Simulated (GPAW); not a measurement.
# TaS2 (P6_3/mmc) in GPAW: notebook

Runs on TaS2. Level: LDA. Tasks: elastic constants.

Program: GPAW 26.7.0. These are calculated values, not measurements. Logs are shortened: lines on timing, memory, paths and dates and some standing lists are left out, and cuts for length are marked. The log counts tension as positive stress, the text compression.

## 1. Starting point

It takes space group P6_3/mmc (No. 194, hexagonal). Conventional cell: a = 3.339 Å, b = 3.339 Å, c = 12.551 Å, α = 90.00°, β = 90.00°, γ = 120.00°. Ta (site symmetry -6m2) has 6 S at 2.47 Å as nearest neighbours. S (site symmetry 3m) has 3 Ta at 2.47 Å as nearest neighbours.

The cell is a database's computed one.

## 2. Elastic constants, LDA, 20.19 Å³/atom

The input, run.py:

```python
import json
import numpy as np
import spglib
from ase.constraints import FixSymmetry
from ase.filters import FrechetCellFilter
from ase.io import read, write
from ase.optimize import BFGS
from ase.stress import full_3x3_to_voigt_6_stress, voigt_6_to_full_3x3_strain, voigt_6_to_full_3x3_stress
from ase.units import GPa
from gpaw import GPAW, PW

atoms = read('POSCAR')

calc = GPAW(mode=PW(600),
            xc='LDA',
            kpts={'size': (7, 7, 2), 'gamma': True},
            occupations={'name': 'fermi-dirac', 'width': 0.05},
            setups={'Ta': '5'},
            nbands=-20,
            convergence={'density': 1e-06, 'eigenstates': 1e-09},
            maxiter=150,
            txt='gpaw.txt')
atoms.calc = calc
atoms.set_constraint(FixSymmetry(atoms))
BFGS(FrechetCellFilter(atoms), trajectory='relax.traj', logfile='-').run(fmax=0.005, steps=40)
atoms.set_constraint()
energy = atoms.get_potential_energy()
forces = atoms.get_forces()
stress = atoms.get_stress()
calc.write('gs.gpw')
write('result.traj', atoms)
print('Cell:', atoms.cell.cellpar().round(4))
print(atoms.get_scaled_positions().round(5))

gpts = tuple(int(n) for n in calc.get_number_of_grid_points())
cell = atoms.cell[:].T
dataset = spglib.get_symmetry((atoms.cell[:], atoms.get_scaled_positions(), atoms.numbers), symprec=1e-4)
rotations = [cell @ w @ np.linalg.inv(cell) for w in dataset['rotations']]
strains, clamped, relaxed = [], [], []
for v in [0, 2, 3]:
    for e in (-0.005, 0.005):
        voigt = np.zeros(6)
        voigt[v] = e
        F = voigt_6_to_full_3x3_strain(voigt)
        a = atoms.copy()
        a.set_cell(atoms.cell[:] @ F, scale_atoms=True)
        c = GPAW(mode=PW(600),
                 xc='LDA',
                 kpts={'size': (7, 7, 2), 'gamma': True},
                 occupations={'name': 'fermi-dirac', 'width': 0.05},
                 setups={'Ta': '5'},
                 nbands=-20,
                 convergence={'density': 1e-06, 'eigenstates': 1e-09},
                 maxiter=150,
                 gpts=gpts,
                 txt=f'strain-{v}{e:+.3f}.txt')
        a.calc = c
        s0 = s1 = a.get_stress() - stress
        BFGS(a, logfile=None).run(fmax=0.003, steps=25)
        s1 = a.get_stress() - stress
        print(v, e, 'clamped', (s0 / GPa).round(3), 'relaxed', (s1 / GPa).round(3), flush=True)
        for R in rotations:  # images under the point group
            eps = R @ (F - np.eye(3)) @ R.T
            strains.append(full_3x3_to_voigt_6_stress(eps) * [1, 1, 1, 2, 2, 2])
            for s, rows in ((s0, clamped), (s1, relaxed)):
                rows.append(full_3x3_to_voigt_6_stress(R @ voigt_6_to_full_3x3_stress(s) @ R.T))

C0, C = (np.linalg.lstsq(np.array(strains), np.array(s), rcond=None)[0].T / GPa for s in (clamped, relaxed))
print('Clamped-ion Cij (GPa):')
print(C0.round(1))
print('Relaxed-ion Cij (GPa):')
print(C.round(1))
json.dump({'clamped': C0.tolist(), 'relaxed': C.tolist()}, open('elastic.json', 'w'))
```

The input, POSCAR:

```
TaS2
1.0
    3.3385202152      0.0000000000      0.0000000000
   -1.6692601076      2.8912433174      0.0000000000
    0.0000000000      0.0000000000     12.5510734900
Ta S
2 4
Direct
    0.0000000000      0.0000000000      0.7500000000
    0.0000000000      0.0000000000      0.2500000000
    0.3333333333      0.6666666667      0.3734672200
    0.6666666667      0.3333333333      0.8734672200
    0.6666666667      0.3333333333      0.6265327800
    0.3333333333      0.6666666667      0.1265327800
```

Potentials or basis: the program's PAW data sets (release 1.2.1) made for this functional, other valence, pw.

The run is started by

```bash
$ OMP_NUM_THREADS=1 python run.py
```

gpaw.txt:

```text
__  _  _
 | _ |_)|_||  |
 |__||  | ||/\| - 26.7.0

Input parameters:
  mode=PW(ecut=600.0),
  convergence={'density': 1e-06, 'eigenstates': 1e-09},
  kpts=MonkhorstPack(size=(7, 7, 2), gamma=True),
  maxiter=150,
  nbands=-20,
  occupations=Occupations(name='fermi-dirac', width=0.05),
  setups={'Ta': '5'},
  xc=XC(name='LDA')

Diagonalizing LCAO Hamiltonian
Converting LCAO to pw mode

            S

       Ta
            S

         S

       Ta
         S

Atoms  # Å, Bohr magnetons
|   | symbol |         x |        y |         z |    initial magnetic moments |
|---|--------|-----------|----------|-----------|-----------------------------|
| 0 |     Ta |  0.000000 | 0.000000 |  9.413305 | ( 0.0000,  0.0000,  0.0000) |
| 1 |     Ta |  0.000000 | 0.000000 |  3.137768 | ( 0.0000,  0.0000,  0.0000) |
| 2 |      S | -0.000000 | 1.927496 |  4.687415 | ( 0.0000,  0.0000,  0.0000) |
| 3 |      S |  1.669260 | 0.963748 | 10.962951 | ( 0.0000,  0.0000,  0.0000) |
| 4 |      S |  1.669260 | 0.963748 |  7.863659 | ( 0.0000,  0.0000,  0.0000) |
| 5 |      S | -0.000000 | 1.927496 |  1.588122 | ( 0.0000,  0.0000,  0.0000) |
[... 192 lines left out ...]
|          8 |         3.262 |     2.000 |
|          9 |         3.262 |     2.000 |
|         10 |         3.401 |     2.000 |
|         11 |         4.429 |     2.000 |
|         12 |         4.429 |     2.000 |
|         13 |         4.449 |     2.000 |
[... 8 lines left out ...]
|         22 |         9.091 |     0.000 |
|         23 |         9.091 |     0.000 |
|        ... |               |           |
|         36 |        17.766 |     0.000 |

No gap
No difference between direct/indirect transitions

Stress tensor  # eV/Ang^3
|         x |         y |        z |
|-----------|-----------|----------|
|  0.028480 | -0.000000 | 0.000000 |
| -0.000000 |  0.028480 | 0.000000 |
|  0.000000 |  0.000000 | 0.013444 |

Forces  # eV/Ang
|        x |        y |        z |
|----------|----------|----------|
|  0.00000 |  0.00000 |  0.00000 |  # Ta   0
| -0.00000 | -0.00000 | -0.00000 |  # Ta   1
| -0.00000 |  0.00000 | -0.03315 |  # S    2
|  0.00000 |  0.00000 | -0.03316 |  # S    3
|  0.00000 | -0.00000 |  0.03315 |  # S    4
| -0.00000 |  0.00000 |  0.03316 |  # S    5

Interpolating wave functions to new cell

            S

       Ta
            S
[... 204 lines left out ...]
|          8 |         3.292 |     2.000 |
|          9 |         3.292 |     2.000 |
|         10 |         3.429 |     2.000 |
|         11 |         4.465 |     2.000 |
|         12 |         4.465 |     2.000 |
|         13 |         4.485 |     2.000 |
[... 8 lines left out ...]
|         22 |         9.143 |     0.000 |
|         23 |         9.143 |     0.000 |
|        ... |               |           |
|         36 |        17.562 |     0.000 |

No gap
No difference between direct/indirect transitions

Stress tensor  # eV/Ang^3
|         x |         y |        z |
|-----------|-----------|----------|
|  0.025452 |  0.000000 | 0.000000 |
| -0.000000 |  0.025452 | 0.000000 |
|  0.000000 | -0.000000 | 0.010676 |

Forces  # eV/Ang
|        x |        y |        z |
|----------|----------|----------|
| -0.00000 |  0.00000 |  0.00001 |  # Ta   0
|  0.00000 | -0.00000 | -0.00001 |  # Ta   1
|  0.00000 | -0.00000 |  0.02104 |  # S    2
| -0.00000 |  0.00000 |  0.02102 |  # S    3
| -0.00000 |  0.00000 | -0.02104 |  # S    4
|  0.00000 | -0.00000 | -0.02102 |  # S    5

Interpolating wave functions to new cell

            S

       Ta
            S
[... 206 lines left out ...]
|          8 |         3.565 |     2.000 |
|          9 |         3.565 |     2.000 |
|         10 |         3.624 |     2.000 |
|         11 |         4.777 |     2.000 |
|         12 |         4.777 |     2.000 |
|         13 |         4.797 |     2.000 |
[... 8 lines left out ...]
|         22 |         9.528 |     0.000 |
|         23 |         9.528 |     0.000 |
|        ... |               |           |
|         36 |        18.023 |     0.000 |

No gap
No difference between direct/indirect transitions

Stress tensor  # eV/Ang^3
|         x |         y |         z |
|-----------|-----------|-----------|
|  0.002472 |  0.000000 |  0.000000 |
| -0.000000 |  0.002472 | -0.000000 |
|  0.000000 | -0.000000 | -0.006215 |

Forces  # eV/Ang
|        x |        y |        z |
|----------|----------|----------|
|  0.00000 |  0.00000 |  0.00000 |  # Ta   0
| -0.00000 |  0.00000 | -0.00000 |  # Ta   1
| -0.00000 |  0.00000 |  0.34381 |  # S    2
|  0.00000 |  0.00000 |  0.34380 |  # S    3
|  0.00000 |  0.00000 | -0.34381 |  # S    4
| -0.00000 | -0.00000 | -0.34380 |  # S    5

Interpolating wave functions to new cell

            S

       Ta
            S
[... 205 lines left out ...]
|          8 |         3.640 |     2.000 |
|          9 |         3.644 |     2.000 |
|         10 |         3.644 |     2.000 |
|         11 |         4.852 |     2.000 |
|         12 |         4.852 |     2.000 |
|         13 |         4.872 |     2.000 |
[... 8 lines left out ...]
|         22 |         9.579 |     0.000 |
|         23 |         9.579 |     0.000 |
|        ... |               |           |
|         36 |        18.062 |     0.000 |

No gap
No difference between direct/indirect transitions

Stress tensor  # eV/Ang^3
|         x |         y |         z |
|-----------|-----------|-----------|
| -0.000057 |  0.000000 |  0.000000 |
|  0.000000 | -0.000057 |  0.000000 |
|  0.000000 |  0.000000 | -0.004401 |

Forces  # eV/Ang
|        x |       y |        z |
|----------|---------|----------|
|  0.00000 | 0.00000 | -0.00000 |  # Ta   0
| -0.00000 | 0.00000 |  0.00000 |  # Ta   1
| -0.00000 | 0.00000 |  0.30709 |  # S    2
|  0.00000 | 0.00000 |  0.30708 |  # S    3
|  0.00000 | 0.00000 | -0.30709 |  # S    4
| -0.00000 | 0.00000 | -0.30708 |  # S    5

Interpolating wave functions to new cell

            S

       Ta
            S

         S

       Ta
         S
[... 181 lines left out ...]
Energy contributions:
  Kinetic:          40.286826
  Coulomb:         -44.130832
  Zero:              1.018528
  External:          0.000000
  Xc:              -43.858827
  Entropy:          -0.036995
  Spinorbit:         0.000000
  ----------------------------
  Free energy:     -46.721300
  Extrapolated:    -46.702802

dipole moment: (-9.557968, -16.554886, 0.000163)  # |e|*Ang

Fermi level: 6.237
Eigenvalues  # (at kpt = [0.000, 0.000, 0.000])
| band index |      eig [eV] | occ [0-2] |
|------------|-----------
[... cut ...]
gensolver:
  PPCG
  Converge bands: occupied
  niter=2

density mixing:
  MSR1-Mixer
  Pratt-step length: 0.05
  Maximum mixing coefficient: 0.75
  Old densities: 10
  SVD Regularization: 0.005
  Good broyden scale: 1.0
  Trust region scale: 1.0
  Backstep threshold: 4.0
  History deletion threshold: 6.0
  Fourier metric: weight=20.0, sigma=0.015

occupation numbers:
  Fermi-Dirac:
    width: 0.0500  # eV
[... 13 lines left out ...]
SCF iterations
|iter     | |      energy | eigst |  dens |
|---------|-|-------------|-------|-------|
|iter:   1| |  -49.478770 | +0.07 |       |
|iter:   2| |  -48.360569 | -2.27 | -0.92 |
|iter:   3| |  -46.825731 | -1.30 | -1.03 |
|iter:   4| |  -46.761491 | -2.47 | -1.56 |
|iter:   5| |  -46.746561 | -2.79 | -2.04 |
|iter:   6| |  -46.745844c| -3.91 | -2.45 |
|iter:   7| |  -46.745946c| -4.75 | -2.82 |
|iter:   8| |  -46.745765c| -5.15 | -3.04 |
|iter:   9| |  -46.745755c| -5.98 | -3.40 |
|iter:  10| |  -46.745755c| -7.36 | -4.32 |
|iter:  11| |  -46.745754c| -8.14 | -4.75 |
|iter:  12| |  -46.745754c| -9.22c| -5.49 |
|iter:  13| |  -46.745754c| -9.54c| -5.97 |
|iter:  14| |  -46.745754c|-10.17c| -6.64c|

Converged in 14 steps
Energy contributions relative to reference atoms: (reference = -891142.974957)

Energy contributions:
  Kinetic:          34.811147
  Coulomb:         -38.721166
  Zero:              1.005782
  External:          0.000000
  Xc:              -43.817447
  Entropy:          -0.048140
  Spinorbit:         0.000000
  ----------------------------
  Free energy:     -46.769824
  Extrapolated:    -46.745754

dipole moment: (-9.583635, -16.599343, 0.000151)  # |e|*Ang

Fermi level: 7.209
Eigenvalues  # (at kpt = [0.000, 0.000, 0.000])
| band index |      eig [eV] | occ [0-2] |
|------------|---------------|-----------|
|          0 |        -7.229 |     2.000 |
|        ... |               |           |
|          7 |         4.805 |     2.000 |
|          8 |         4.805 |     2.000 |
|          9 |         4.886 |     2.000 |
|         10 |         4.886 |     2.000 |
|         11 |         5.974 |     2.000 |
|         12 |         5.974 |     2.000 |
[... 13 lines left out ...]
No gap
No difference between direct/indirect transitions

Stress tensor  # eV/Ang^3
|        x |        y |        z |
|----------|----------|----------|
| 0.006146 | 0.000000 | 0.000000 |
| 0.000000 | 0.006146 | 0.000000 |
| 0.000000 | 0.000000 | 0.015587 |

Forces  # eV/Ang
|       x |        y |        z |
|---------|----------|----------|
| 0.00000 |  0.00000 |  0.00000 |  # Ta   0
| 0.00000 |  0.00000 | -0.00000 |  # Ta   1
| 0.00000 |  0.00000 | -0.28782 |  # S    2
| 0.00000 |  0.00000 | -0.28781 |  # S    3
| 0.00000 |  0.00000 |  0.28782 |  # S    4
| 0.00000 | -0.00000 |  0.28781 |  # S    5

Interpolating wave functions to new cell

            S

       Ta
            S

         S

       Ta
         S
[... 472 lines left out ...]
Stress tensor  # eV/Ang^3
|        x |        y |        z |
|----------|----------|----------|
| 0.000139 | 0.000000 | 0.000000 |
| 0.000000 | 0.000139 | 0.000000 |
| 0.000000 | 0.000000 | 0.000001 |

Forces  # eV/Ang
|        x |        y |        z |
|----------|----------|----------|
|  0.00000 |  0.00000 | -0.00001 |  # Ta   0
|  0.00000 | -0.00000 |  0.00001 |  # Ta   1
|  0.00000 |  0.00000 |  0.00225 |  # S    2
|  0.00000 |  0.00000 |  0.00225 |  # S    3
|  0.00000 | -0.00000 | -0.00225 |  # S    4
| -0.00000 |  0.00000 | -0.00225 |  # S    5

# Writing to gs.gpw (mode='')
```

Run time: 27 min. Hardware: 1 thread of Intel Xeon Platinum 8375C at 2.90GHz (Ice Lake), shared host; peak memory 0.76 GiB.

What came out:

```yaml
Free_energy: -46.7791 eV
Relaxed_volume: 17.99 Å³/atom
Relaxed_cell: a = 3.286 Å, b = 3.286 Å, c = 11.539 Å, α = 90.00°, β = 90.00°, γ = 120.00°
Space_group_after_relaxing_to_0.05_Å: P6_3/mmc (No. 194)
Pressure_after_relaxing: 0.0 GPa
Band_gap_on_the_k_mesh: none (metal or under the smearing width)
Voigt_bulk_modulus: 74 GPa
Bulk_modulus_Hill: 56 GPa
Shear_modulus_Hill: 39 GPa
Young's_modulus: 95 GPa
Poisson's_ratio_from_the_elastic_constants: 0.22
```

Caveat: the density grid can change from cell to cell, which puts small steps into energies and stress; elastic constants of metals need much finer meshes, so these are rough.

## 3. Elastic constants, LDA, 20.19 Å³/atom

Edit run.py of step 2 so:

```diff
@@ -11,12 +11,12 @@
 
-atoms = read('POSCAR')
+atoms = read('TaS2.cif')
 
-calc = GPAW(mode=PW(600),
+calc = GPAW(mode=PW(270),
             xc='LDA',
-            kpts={'size': (7, 7, 2), 'gamma': True},
+            kpts={'size': (3, 3, 1), 'gamma': True},
             occupations={'name': 'fermi-dirac', 'width': 0.05},
             setups={'Ta': '5'},
-            nbands=-20,
-            convergence={'density': 1e-06, 'eigenstates': 1e-09},
-            maxiter=150,
+            nbands=-33,
+            convergence={'density': 1e-06, 'forces': 0.0001, 'eigenstates': 1e-09},
+            maxiter=100,
             txt='gpaw.txt')
@@ -46,10 +46,10 @@
         a.set_cell(atoms.cell[:] @ F, scale_atoms=True)
-        c = GPAW(mode=PW(600),
+        c = GPAW(mode=PW(270),
                  xc='LDA',
-                 kpts={'size': (7, 7, 2), 'gamma': True},
+                 kpts={'size': (3, 3, 1), 'gamma': True},
                  occupations={'name': 'fermi-dirac', 'width': 0.05},
                  setups={'Ta': '5'},
-                 nbands=-20,
-                 convergence={'density': 1e-06, 'eigenstates': 1e-09},
-                 maxiter=150,
+                 nbands=-33,
+                 convergence={'density': 1e-06, 'forces': 0.0001, 'eigenstates': 1e-09},
+                 maxiter=100,
                  gpts=gpts,
```

The input, TaS2.cif:

```cif
data_TaS2
_cell_length_a 3.33852022
_cell_length_b 3.33852022
_cell_length_c 12.55107349
_cell_angle_alpha 90.00000000
_cell_angle_beta 90.00000000
_cell_angle_gamma 120.00000000
_space_group_name_H-M_alt 'P1'
_space_group_name_Hall 'P 1'
_space_group_IT_number 1
loop_
_space_group_symop_operation_xyz
'x,y,z'
loop_
_atom_site_label
_atom_site_type_symbol
_atom_site_symmetry_multiplicity
_atom_site_Wyckoff_symbol
_atom_site_fract_x
_atom_site_fract_y
_atom_site_fract_z
_atom_site_occupancy
Ta1 Ta 1 a 0.0000000000 0.0000000000 0.7500000000 1
Ta2 Ta 1 a 0.0000000000 0.0000000000 0.2500000000 1
S1 S 1 a 0.3333333333 0.6666666667 0.3734672200 1
S2 S 1 a 0.6666666667 0.3333333333 0.8734672200 1
S3 S 1 a 0.6666666667 0.3333333333 0.6265327800 1
S4 S 1 a 0.3333333333 0.6666666667 0.1265327800 1
```

Potentials or basis: the program's PAW data sets (release 1.2.1) made for this functional, other valence, pw.

The run is started by

```bash
$ OMP_NUM_THREADS=1 python run.py
```

Run time: 2 min. Hardware: 1 thread of Intel Xeon 6975P-C (Granite Rapids), shared host; peak memory 0.25 GiB.

These settings aren't checked as converged: the numbers below hold their error.

What came out:

| Quantity | Value |
| --- | --- |
| Free energy | -46.5899 eV |
| Relaxed volume | 18.24 Å³/atom |
| Relaxed cell | a = 3.308 Å, b = 3.308 Å, c = 11.551 Å, α = 90.00°, β = 90.00°, γ = 120.00° |
| Space group after relaxing (to 0.05 Å) | P6_3/mmc (No. 194) |
| Pressure after relaxing | 0.0 GPa |
| Band gap on the k mesh | none (metal or under the smearing width) |
| Voigt bulk modulus | 87 GPa |
| Bulk modulus (Hill) | 72 GPa |
| Shear modulus (Hill) | 38 GPa |
| Young's modulus | 96 GPa |
| Poisson's ratio (from the elastic constants) | 0.28 |

Caveat: the k mesh is coarse (spacing up to 0.72 Å⁻¹), so the values aren't converged; the cutoff is short for stress and forces, so pressures can be off by a GPa or more; the density grid can change from cell to cell, which puts small steps into energies and stress; elastic constants of metals need much finer meshes, so these are rough.
